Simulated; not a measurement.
## GaAs: stiffness from a series of strains

```
CELL_PARAMETERS angstrom
0.00000 2.82685 2.82685
2.82685 0.00000 2.82685
2.82685 2.82685 0.00000
ATOMIC_POSITIONS crystal
Ga 0.00000 0.00000 0.00000
As 0.75000 0.75000 0.75000
```

Atoms are numbered in the order listed.

The cell is COD entry 9008845, as deposited and not checked against the literature; nothing was relaxed.

Level of theory: DFT, PBE, all-electron LAPW, scalar-relativistic.

The runs use a Γ-centred 11×11×11 k mesh, Fermi–Dirac smearing of 0.05 eV, basis error target 0.5 meV/atom, no spin polarisation.

The strain is applied along the Cartesian axes of the cell as listed (the other components stay zero). Fractional coordinates are held (clamped ions).

σ is the change of stress from the unstrained cell, whose pressure is 3.29 GPa (positive in compression); in σ tension is positive, so slopes are stress–strain coefficients at that pressure.

Only quantities that a quadratic follows smoothly over the whole series are listed; rougher ones are left out.

```
    εzz  σzz (GPa)  σxx (GPa)
-0.0300      -3.57      -1.89
-0.0100      -1.16      -0.58
 0.0000       0.00       0.00
 0.0100       1.14       0.54
 0.0200       2.24       1.04
 0.0300       3.32       1.50
```

Fit the series and read off the stiffness at zero strain.

Least-squares fits y = p0 + p1 x + p2 x² to the rows give σzz (GPa): p1 = 115, p2 = -140; σxx (GPa): p1 = 56.4, p2 = -220. So C11 = 115 GPa and C12 = 56 GPa, which gives B = (C11 + 2 C12)/3 = 76 GPa.

One run, at εzz = -0.0200, is withheld. Predict its row.

The fits give -2.35, -1.22; the run gave -2.36, -1.21.

Run times: 7 timed runs behind this (inputs of 2 atoms) took 34 to 60 s of wall time each (median 35 s), on one thread of Arm Neoverse V1 or Intel Xeon 6975P-C (Granite Rapids). Launch command of the longest: `dft run input.yaml --threads 1 --pin off --max-ram 2048MiB --backend cpu --events-out ev --progress --plain --runs-dir out`. The hosts were shared, and the program was a development build.
